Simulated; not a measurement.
# TePd, one cell by several methods

```
Te Pd
1.0
     4.23353    0.00000    0.00000
    -2.11677    3.66635    0.00000
     0.00000    0.00000    5.78314
Te Pd
2 2
Direct
  0.33333 0.66667 0.25000
  0.66667 0.33333 0.75000
  0.00000 0.00000 0.00000
  0.00000 0.00000 0.50000
```

Atoms are numbered in the order listed.

Conventional cell: a = 4.234 Å, b = 4.234 Å, c = 5.783 Å, α = 90.00°, β = 90.00°, γ = 120.00°. Te (atom 1) is surrounded by 6 Pd at 2.84 Å. Around Pd (atom 3) lie 6 Te at 2.84 Å and 2 Pd at 2.89 Å.

The cell comes from COD entry 9008909, which wasn't checked; take it as a given geometry. The listed cell was then made from it by scaling, straining or moving an atom.

Spin polarisation is left out, and whether a magnetic state lies lower isn't shown here.

Spin–orbit coupling is left out, though it moves levels of the heavy atoms by tenths of an eV or more.

Levels of theory: DFT, PBEsol, PAW with the program's default frozen-core files, scalar-relativistic; DFT, PBEsol, all-electron PAW with datasets made for the crystal, scalar-relativistic; DFT, PBEsol, all-electron LAPW, scalar-relativistic.

For PAW: a Γ-centred 11×11×7 k mesh, Fermi–Dirac smearing of 0.03 eV, cutoff 420 eV, no spin polarisation; the PAW files were made with PBE, and the program remakes their frozen cores for this functional. The crystal-made all-electron datasets (AE datasets) take a cutoff of 260 eV at this cell. LAPW targets a basis error of 1 meV/atom. The runs share mesh, smearing and spin set-up. Plane-wave (PAW) pressures include the program's estimate of the Pulay term.

Stress and pressure are positive in compression.

The change that made this cell: volume scaled by 1.06.

Spin–orbit coupling is left out, which moves gradients at and beside heavy atoms by some per cent and at worst by a factor of two.

In a metal, gradients converge slowly with the k mesh: the values move by tens of per cent from one mesh to another, at times in sign, so only the comparison on one mesh counts.

```tsv
quantity	PAW	AE datasets	LAPW
pressure (GPa)	-6.38	-6.40	-6.39
stress xx (GPa)	-6.14	-6.15	-6.14
stress zz (GPa)	-6.88	-6.90	-6.89
largest principal field gradient Vzz at Te1 (10²¹ V/m²)	1.29	?	–
largest principal field gradient Vzz at Pd3 (10²¹ V/m²)	-2.74	-2.70	–
```

Q: Give the missing entry: row "largest principal field gradient Vzz at Te1 (10²¹ V/m²)", column "AE datasets".

A: 1.50.

Time and hardware: 3 timed runs behind this (inputs of 4 atoms) took 13 to 98 s of wall time each, on one thread of Arm Neoverse V1. Launch command: `dft run input.yaml --threads 1 --pin off --max-ram 4096MiB --backend cpu --events-out ev --progress --plain --runs-dir out`. The hosts were shared, and the program was a development build.
